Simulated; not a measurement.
# CeB2Rh3 (P6/mmm): relaxation of cell and atoms with PBEsol

Aim: the relaxation of cell and atoms of CeB2Rh3 with PBEsol.

Program: an electronic-structure code. These are calculated values, not measurements. Logs are shortened: lines on timing, memory, paths and dates and some standing lists are left out, and cuts for length are marked.

### Step 1. Starting point

It takes space group P6/mmm (No. 191, hexagonal). Conventional cell: a = 5.499 Å, b = 5.499 Å, c = 3.085 Å, α = 90.00°, β = 90.00°, γ = 120.00°. Around Ce (site symmetry 6/mmm) lie 2 Ce at 3.08 Å and 12 Rh at 3.15 Å and 6 B at 3.17 Å. Around Rh (site symmetry mmm) lie 4 B at 2.21 Å. Around B (site symmetry -6m2) lie 6 Rh at 2.21 Å.

### Step 2. Relaxation of cell and atoms, PBEsol, collinear spin, ferromagnetic start

input.yaml reads:

```yaml
crystal:
  lattice:
    - [5.499, 0.0, 0.0]
    - [-2.7495, 4.7622736954, 0.0]
    - [0.0, 0.0, 3.085]
  atoms:
    - { symbol: Ce, position: [0.0, 0.0, 0.0], spin: 1.0 }
    - { symbol: Rh, position: [0.0, 0.5, 0.5], spin: 0.6 }
    - { symbol: Rh, position: [0.5, 0.5, 0.5], spin: 0.6 }
    - { symbol: Rh, position: [0.5, 0.0, 0.5], spin: 0.6 }
    - { symbol: B, position: [0.6666666667, 0.3333333333, 0.0] }
    - { symbol: B, position: [0.3333333333, 0.6666666667, 0.0] }
hamiltonian:
  xc: pbesol
  pseudopotentials: { kind: paw }
magnetization:
  spin_polarized: true
kpoints:
  mp_grid: { grid: [6, 6, 9] }
scf:
  occupations: { method: fermi_dirac, width: 0.05 }
output:
  forces: true
  stress: true
  eigenvalues: true
relax:
  f_tol: 0.01
  max_steps: 40
  cell: { stress_tol: 0.05 }
```

Potentials or basis: built-in PAW.

The run is started by

```bash
dft run input.yaml --threads 2 --pin off --max-ram 5632MiB --backend cpu --events-out ev --progress --plain --runs-dir out
```

The program printed:

```text
Warning: RAYON_NUM_THREADS=2 ignored (pool sized by the plan → 2); use --threads N
band count auto-derived: 45 (N_el = 69.0; filled up to band 35; 44 by the electrons, moments and atoms)
Engine: dft, aarch64-unknown-linux-gnu
Pseudopotentials: kind: paw
Pseudopotential: Ce, paw, valence charge 12, recommended cutoff 420 eV (normal), Ce.paw
Pseudopotential: Rh, paw, valence charge 17, recommended cutoff 420 eV (normal), Rh.paw
Pseudopotential: B, paw, valence charge 3, recommended cutoff 420 eV (normal), B.paw
Functional definition: PBEsol
  exchange = pbesol_x
  correlation = pbesol_c
Crystal: 6 atoms, lattice volume = 80.789 Å³
Basis set: ecut = 420 eV, 1565 PW (Γ), exchange–correlation on 80×80×48 points (8 copies of the dense FFT grid, shifted against one another)
Bands: 45, of which v1, the nominal top of the filled ones, is band 35 counted from 1 (34 counted from 0)
Symmetry: 24 space group operations
Space group: P6/mmm (ITA 191), of the structure as read, at distance tolerance 4.3e-5 Å
Magnetic group: BNS 191.233 (UNI 1463), of the structure as read, at distance tolerance 4.3e-5 Å
k-points: 35 of 324
Non-local potential: Ce, projectors of the file, l = 0: 3, l = 1: 2, l = 2: 2, l = 3: 3
Non-local potential: Rh, projectors of the file, l = 0: 3, l = 1: 2, l = 2: 2, l = 3: 1
Non-local potential: B, projectors of the file, l = 0: 2, l = 1: 2, l = 2: 1
PAW form: soft (Blöchl's): semilocal exchange-correlation on the pseudo side does not see the compensation charge
PAW frozen core: Ce, regenerated for the run's functional, and the local potential with it (the file was generated under x = pbe(κ = 0.804, μ = 0.2195149727645171), c = pbe(β = 0.06672455060314922))
PAW frozen core: Rh, regenerated for the run's functional, and the local potential with it (the file was generated under x = pbe(κ = 0.804, μ = 0.2195149727645171), c = pbe(β = 0.06672455060314922))
PAW frozen core: B, regenerated for the run's functional, and the local potential with it (the file was generated under x = pbe(κ = 0.804, μ = 0.2195149727645171), c = pbe(β = 0.06672455060314922))
PAW one-centre angular grid: Ce, 590 points (default); XC on 64 Gauss nodes
PAW one-centre angular grid: Rh, 590 points (default); XC on 64 Gauss nodes
PAW one-centre angular grid: B, 110 points (default); XC on 64 Gauss nodes
Initial density: superposition of atomic densities (chi_scale 0.1, normalization cell, long waves kept (reshape's long-wave potential 0.00 eV rms))
Starting moments: Σ|m| = 2.8 μB on 4 of 6 sites
Initial wavefunctions: pseudopotential atomic-orbital guess
Functional: x = pbesol(κ = 0.804, μ = 0.12345679012345678), c = pbesol(β = 0.046)
SCF iter   1: F=—  HF=-25818.614904 eV  |F-HF|=—  |Δ(HF+E_count)|=         —  Δρ=1.18e-1 (↑1.18e-1 ↓9.83e-2)  dr2=3.81e1  dr2_m=7.05e-1  M=0.725 μB ∫|m|=0.916 μB  β_m=0.30  ethr=3.10e-3  ⟨swp⟩=4.8  Hψ=10542  notcnv=0
Mixer restart at iter 1: flushing history
preconditioner: auto → Kerker (q_TF=auto, 2.658 Å⁻¹)  [metal: Δε(μ)=0.004 eV  Ē_g=7.178 eV  σ=0.050 eV  W_gap=0.02  n_scr=32 (ndim 8)  ℏωp=27.1 eV  f_vac=0.001  D(μ)=2.59/eV (n_scr^D=14)]
spin=Collinear: Kerker preconditioning applied to the charge; magnetization (m = ρ↑ − ρ↓) channel mixes plain (no charge-response kernel on spin).
SCF iter   2: F=—  HF=-25812.750428 eV  |F-HF|=—  |Δ(HF+E_count)|=    5.86e0  Δρ=6.96e-2 (↑6.96e-2 ↓5.58e-2)  dr2=1.09e1  dr2_m=3.81e-1  M=0.646 μB ∫|m|=0.853 μB  β_m=0.47  ethr=3.10e-3  ⟨swp⟩=3.2  Hψ=7171  notcnv=0  defer=4
SCF iter   3: F=—  HF=-25809.952910 eV  |F-HF|=—  |Δ(HF+E_count)|=    2.80e0  Δρ=2.00e-2 (↑1.64e-2 ↓2.00e-2)  dr2=4.20e-1  dr2_m=5.28e-2  M=0.439 μB ∫|m|=0.606 μB  β_m=0.72  ethr=3.10e-3  ⟨swp⟩=3.9  Hψ=7817  notcnv=0  defer=1
SCF iter   4: F=—  HF=-25810.448537 eV  |F-HF|=—  |Δ(HF+E_count)|=   4.96e-1  Δρ=5.66e-3 (↑5.66e-3 ↓4.64e-3)  dr2=3.03e-2  dr2_m=1.26e-2  M=0.375 μB ∫|m|=0.426 μB  β_m=0.76  ethr=6.08e-4  ⟨swp⟩=3.2  Hψ=6941  notcnv=0
SCF iter   5: F=—  HF=-25810.518479 eV  |F-HF|=—  |Δ(HF+E_count)|=         —  Δρ=8.13e-3 (↑8.13e-3 ↓7.46e-3)  dr2=1.39e-2  dr2_m=4.06e-2  M=0.293 μB ∫|m|=0.326 μB  β_m=0.76  ethr=4.39e-5  ⟨swp⟩=2.9  Hψ=6541  notcnv=0
Mixer restart at iter 5: flushing history
SCF iter   6: F=—  HF=-25810.541761 eV  |F-HF|=—  |Δ(HF+E_count)|=   2.33e-2  Δρ=6.50e-3 (↑6.50e-3 ↓4.00e-3)  dr2=6.65e-3  dr2_m=1.95e-2  M=0.354 μB ∫|m|=0.384 μB  β_m=0.69  ethr=2.02e-5  ⟨swp⟩=2.3  Hψ=5544  notcnv=0
[... 112 lines left out ...]
SCF iter   1: F=—  HF=-25810.642055 eV  |F-HF|=—  |Δ(HF+E_count)|=         —  Δρ=5.05e-5 (↑5.05e-5 ↓5.00e-5)  dr2=1.94e-6  dr2_m=6.94e-9  M=0.509 μB ∫|m|=0.592 μB  β_m=0.65  ethr=1.15e-7  ⟨swp⟩=3.9  Hψ=19692  notcnv=0
spin=Collinear: Kerker preconditioning applied to the charge; magnetization (m = ρ↑ − ρ↓) channel mixes plain (no charge-response kernel on spin).
SCF iter   2: F=—  HF=-25810.642055 eV  |F-HF|=—  |Δ(HF+E_count)|=   4.82e-7  Δρ=1.79e-5 (↑1.79e-5 ↓1.79e-5)  dr2=1.45e-7  dr2_m=5.20e-10  M=0.509 μB ∫|m|=0.592 μB  β_m=0.48  ethr=2.81e-9  ⟨swp⟩=2.0  Hψ=5399  notcnv=0
SCF iter   3: F=—  HF=-25810.642055 eV  |F-HF|=—  |Δ(HF+E_count)|=   4.16e-7  Δρ=1.08e-5 (↑1.08e-5 ↓1.07e-5)  dr2=7.42e-8  dr2_m=7.03e-10  M=0.509 μB ∫|m|=0.592 μB  β_m=0.74  ethr=2.10e-10  ⟨swp⟩=2.4  Hψ=5167  notcnv=0
SCF iter   4: F=—  HF=-25810.642056 eV  |F-HF|=—  |Δ(HF+E_count)|=   3.63e-7  Δρ=3.93e-6 (↑3.93e-6 ↓3.16e-6)  dr2=6.47e-8  dr2_m=9.07e-10  M=0.509 μB ∫|m|=0.592 μB  β_m=0.87  ethr=1.08e-10  ⟨swp⟩=2.0  Hψ=4520  notcnv=0
SCF iter   5: F=—  HF=-25810.642056 eV  |F-HF|=—  |Δ(HF+E_count)|=   3.35e-8  Δρ=1.39e-6 (↑1.32e-6 ↓1.39e-6)  dr2=6.25e-9  dr2_m=1.53e-10  M=0.509 μB ∫|m|=0.592 μB  β_m=0.89  ethr=9.38e-11  ⟨swp⟩=2.0  Hψ=4812  notcnv=0
SCF iter   6: F=—  HF=-25810.642056 eV  |F-HF|=—  |Δ(HF+E_count)|=   2.15e-9  Δρ=9.00e-7 (↑9.00e-7 ↓6.71e-7)  dr2=4.99e-10  dr2_m=3.07e-10  M=0.509 μB ∫|m|=0.592 μB  β_m=0.95  ethr=9.05e-12  ⟨swp⟩=2.0  Hψ=4755  notcnv=0
SCF iter   7: F=—  HF=-25810.642056 eV  |F-HF|=—  |Δ(HF+E_count)|=   2.25e-7  Δρ=7.88e-7 (↑7.88e-7 ↓4.22e-7)  dr2=6.34e-10  dr2_m=2.13e-10  M=0.509 μB ∫|m|=0.592 μB  β_m=0.95  ethr=1.00e-12  ⟨swp⟩=2.0  Hψ=4972  notcnv=0
SCF iter   8: F=—  HF=-25810.642056 eV  |F-HF|=—  |Δ(HF+E_count)|=  3.17e-10  Δρ=1.04e-7 (↑8.73e-8 ↓1.04e-7)  dr2=1.08e-11  dr2_m=2.59e-12  M=0.509 μB ∫|m|=0.592 μB  β_m=0.97  ethr=1.00e-12  ⟨swp⟩=2.0  Hψ=4899  notcnv=0
SCF iter   9: F=—  HF=-25810.642056 eV  |F-HF|=—  |Δ(HF+E_count)|=    0.00e0  Δρ=4.29e-8 (↑4.29e-8 ↓3.93e-8)  dr2=8.24e-12  dr2_m=2.27e-13  M=0.509 μB ∫|m|=0.592 μB  β_m=0.99  ethr=1.00e-12  ⟨swp⟩=1.0  Hψ=3151  notcnv=0
SCF iter  10: F=-25810.642056 eV  HF=-25810.642056 eV  |F-HF|=7.28e-12  |Δ(HF+E_count)|=  3.64e-12  Δρ=1.03e-7 (↑1.03e-7 ↓3.03e-8)  dr2=1.19e-11  dr2_m=1.13e-12  M=0.509 μB ∫|m|=0.592 μB  ethr=1.00e-12  ⟨swp⟩=2.7  Hψ=9201  notcnv=0
SCF 7 converged in 10 iterations: F = -25810.642056 eV  dr2 = 1.19e-11
relax step   7: F+E_penalty+E_count = -25810.64205559 eV  Δ(F+E_penalty+E_count) = +1.662e-3 eV  max|allowed force component| = 1.850e-16 eV/Å  Δτ_max = 0.0000 Å  P = -0.006 GPa  Ω = 78.120 Å³  stress off target by 1.48e-2 GPa  SCF on the basis re-selected at this cell (its energy is not comparable with the rows above)  (10 SCF iters)
basis re-selected at this cell: Δ(F+E_penalty+E_count) = +1.662e-3 eV, ΔP = -0.007 GPa vs the last step (what re-selecting the basis moved, of the pressure what is left beyond the Pulay correction that the steps carried, after the strain that the cell walked since its last selection, with what the two solves' SCF thresholds leave and, on support functions, any second-order correction that the steps lacked; it is no measure of the basis error at this ecutwfc). This SCF's stress stands 1.48e-2 GPa from its target on what of the cell is left free (relax.cell.stress_tol is 5.00e-2 GPa) and its largest allowed force component is 1.85e-16 eV/Å (relax.f_tol is 1.00e-2 eV/Å): within both
SCF converged after 10 iterations
Magnetization: 0.5094 μB (34.7547 up, 34.2453 down)
Absolute magnetization: 0.5900 μB (∫|ρ↑−ρ↓|, with the PAW one-centre terms)
Spin contamination: 0.0431 ħ² per cell (⟨S²⟩ above its minimum at these occupations)
Per-site moments (μB) at R_I (Å): [(0.45318699372366367, 1.277450635069179), (-0.008575320667375994, 0.9060889460462384), (-0.00857532066737577, 0.9060889460462387), (-0.008575320667375708, 0.9060889460462387), (-0.001929119525612038, 0.9060889460462384), (-0.0019291195256120547, 0.9060889460462385)]
Free energy (F): -25810.642056 eV
Harris-Foulkes:  -25810.642056 eV  (|F-HF|=7.28e-12)
Internal energy: -25810.595386 eV  (E = F + TS)
E sigma→0 (E₀):  -25810.618721 eV
Entropy (-TS):   -0.046669 eV (-7.778 meV/atom)
Fermi energy:    19.265115 eV
--- Per-component energies (eV) ---
  E_band       = -295.550547
  E_kinetic    = 2197.090374
  E_local      = -6231.371546  (includes V_loc(G=0)·N_el)
  E_nonlocal   = 1046.024079
  E_hartree    = 2321.705127
  E_xc         = -953.377725
  E_vxc        = -1165.009351  (∫ρ·V_xc dr)
  E_paw        = -16110.136867  (= ΣΔE_a)
  E_vpaw       = -785.696851  (= ΣTr[D̂ρ^β])
  E_aug_tail   = 0.002418  (compensation charges beyond the density's cutoff)
  E_ewald      = -8081.615562
  E_core_change = 1.084317  (= ΣΔE_core)
  E_smearing   = -0.046669  (= −TS)
  E_closure    = 0.000000  (closes the sum)
  Σ components = -25810.642056   (vs F -25810.642056, Δ=0.00e0)
--- Forces (eV/Å), atoms counted from 1 ---
  atom   1  Ce     0.00000000    -0.00000000     0.00000000
  atom   2  Rh     0.00000000     0.00000000     0.00000000
  atom   3  Rh     0.00000000    -0.00000000     0.00000000
  atom   4  Rh     0.00000000    -0.00000000     0.00000000
  atom   5  B     -0.00000000    -0.00000000    -0.00000000
  atom   6  B     -0.00000000     0.00000000     0.00000000
  max |Σ_I F_I| component: 1.85e-17 eV/Å
--- Stress (GPa, compression-positive) ---
       -0.014839       0.000000      -0.000000
        0.000000      -0.014839      -0.000000
       -0.000000      -0.000000       0.010889
  P = ⅓ Tr σ = -0.0063 GPa (-0.063 kbar)
--- Band table (eV; the first three rows and the last of 70) ---
  k-point 0 ↑: bands = ["-59.5162", "-59.4592", "-59.4592", "-27.9385", "-27.5448", "-27.5448", "-27.4119", "-27.3473", "-27.3473", "-27.2354", "-27.2354", "-27.1188", "-15.3483", "1.8149", "1.8149", "3.2023", "8.5804", "12.6837", "12.6837", "13.1051", "13.3091", "13.6789", "14.5589", "14.9122", "14.9122", "16.2947", "16.2947", "17.3466", "17.3466", "17.9783", "17.9783", "18.2334", "19.0818", "19.0818", "19.3860", "19.3860", "19.5802", "19.6167", "19.7384", "19.7485", "19.7532", "19.7845", "19.7845", "20.6590", "21.3941"]
  k-point 1 ↑: bands = ["-59.5155", "-59.4585", "-59.4585", "-27.9371", "-27.5434", "-27.5434", "-27.4242", "-27.3585", "-27.3585", "-27.2344", "-27.2344", "-27.1179", "-15.3043", "1.8516", "1.8516", "2.8029", "8.7819", "12.1194", "12.9072", "12.9072", "13.6410", "14.3908", "14.8457", "15.0125", "15.0125", "15.8796", "15.8796", "17.3776", "17.3776", "17.7363", "17.7363", "18.0685", "19.3686", "19.3686", "19.3889", "19.6407", "19.6407", "19.6573", "19.7500", "19.7575", "19.7937", "19.7937", "20.0366", "20.9290", "21.2672"]
  k-point 2 ↑: bands = ["-59.5136", "-59.4568", "-59.4568", "-27.9336", "-27.5401", "-27.5401", "-27.4550", "-27.3870", "-27.3870", "-27.2320", "-27.2320", "-27.1159", "-15.1899", "1.9027", "1.9463", "1.9463", "9.3517", "11.2283", "13.4740", "13.5057", "13.5057", "15.1381", "15.1381", "15.3235", "15.3235", "15.3891", "15.5413", "17.4074", "17.4074", "17.4564", "17.4564", "17.7180", "19.1732", "19.2067", "19.2067", "19.7514", "19.7684", "19.7942", "19.7957", "19.8188", "19.8188", "20.1426", "20.1426", "20.8522", "20.8522"]
  k-point 34 ↓: bands = ["-59.4891", "-59.4891", "-59.4607", "-27.7158", "-27.7158", "-27.4774", "-27.4774", "-27.4727", "-27.4414", "-27.3123", "-27.2092", "-27.2092", "-14.7505", "0.8922", "2.3006", "2.3006", "11.0931", "11.0931", "13.2795", "13.2795", "14.0762", "15.0294", "15.0466", "15.0466", "15.3426", "15.3426", "15.4681", "17.2888", "17.2888", "17.4274", "17.4274", "17.6146", "18.2718", "19.0400", "19.0400", "19.0472", "19.7750", "19.8634", "19.8668", "19.8668", "20.3091", "20.3091", "20.4178", "22.5879", "22.9236"]
--- Relaxed structure (6 steps of the walk, 6 accepted, 1 SCFs on fresh bases) ---
  F+E_penalty+E_count = -25810.64205559 eV   max|allowed force component| = 1.850e-16 eV/Å   (the final SCF, on the basis selected at the relaxed cell)
  cell:  # Å, volume = 78.1201 Å³
    - [5.397044125272577, 1.0207715339452508e-35, 1.5311573009178763e-33]
    - [-2.6985220626362887, 4.673977317831617, -1.2953277641125976e-18]
    - [8.7044951390824e-34, -8.391130808258297e-19, 3.0968500244101307]
  atoms:
    - { symbol: Ce, position: [1.1762667030403511e-35, 4.1766623617140986e-35, 2.0321890451816964e-38] }
    - { symbol: Rh, position: [4.488217548812984e-20, 0.5, 0.5] }
    - { symbol: Rh, position: [0.5, 0.5, 0.5] }
    - { symbol: Rh, position: [0.5, 0.0, 0.5] }
    - { symbol: B, position: [0.6666666666666667, 0.33333333333333326, -4.574083617919685e-34] }
    - { symbol: B, position: [0.33333333333333326, 0.6666666666666666, 3.851859888774472e-34] }
```

Wall time 1.7 min (2 threads of Arm Neoverse V1, shared host); peak memory 0.54 GiB.

What came out:

* Free energy: -25810.6421 eV
* Relaxed volume: 13.02 Å³/atom
* Relaxed cell: a = 5.397 Å, b = 5.397 Å, c = 3.097 Å, α = 90.00°, β = 90.00°, γ = 120.00°
* Space group after relaxing (to 0.05 Å): P6/mmm (No. 191)
* Energy gained by relaxing: 11.8 meV/atom
* Ionic steps: 7
* Pressure after relaxing: 0.0 GPa
* Band gap on the k mesh: none (metal or under the smearing width)
* Net moment: 0.51 μB per cell
* Absolute moment: 0.59 μB per cell
* Site moments: Ce +0.45; Rh -0.01; B -0.00 μB

The path:
| step | energy change (eV) | largest force (eV/Å) | volume (Å³) |
| --- | --- | --- | --- |
| 1 | 0.0000 | 0.0000 | 80.79 |
| 2 | -0.0436 | 0.0000 | 76.40 |
| 3 | -0.0722 | 0.0000 | 78.22 |
| 4 | -0.0725 | 0.0000 | 78.10 |
| 5 | -0.0726 | 0.0000 | 78.09 |
| 6 | -0.0726 | 0.0000 | 78.12 |
| 7 | -0.0709 | 0.0000 | 78.12 |

Final structure:
```
CELL_PARAMETERS angstrom
5.39704 0.00000 0.00000
-2.69852 4.67398 0.00000
0.00000 0.00000 3.09685
ATOMIC_POSITIONS crystal
Ce 0.00000 0.00000 0.00000
Rh 0.00000 0.50000 0.50000
Rh 0.50000 0.50000 0.50000
Rh 0.50000 0.00000 0.50000
B 0.66667 0.33333 0.00000
B 0.33333 0.66667 0.00000
```

Levels at points of the mesh, in eV from the Fermi level:
Spin up:
```csv
k point,band 32,band 33,band 34,band 35,band 36,band 37,band 38,band 39
"(0.00, 0.00, 0.00)",-1.03,-0.18,-0.18,0.12,0.12,0.32,0.35,0.47
"(0.00, -0.50, 0.00)",-2.14,-1.60,-1.22,-0.22,0.27,0.38,0.47,0.48
```
Spin down:
| k point | band 31 | band 32 | band 33 | band 34 | band 35 | band 36 | band 37 | band 38 |
| --- | --- | --- | --- | --- | --- | --- | --- | --- |
| (0.00, 0.00, 0.00) | -1.29 | -1.04 | -0.16 | -0.16 | 0.32 | 0.32 | 0.48 | 0.52 |
| (0.00, -0.50, 0.00) | -2.15 | -2.15 | -1.59 | -1.22 | 0.24 | 0.46 | 0.57 | 0.65 |

Caveat: the magnetic or orbital state may not be the lowest; the plane-wave basis is chosen anew once the cell has moved, so the energies of steps on either side of that aren't comparable; spin-orbit coupling is left out, which moves the levels of the heavy elements; without U or exact exchange the f levels are misplaced, which can close gaps and shift moments and volumes; the PAW data sets come from PBE, with cores solved anew for the run's functional, which leaves a small shift of forces and pressure.
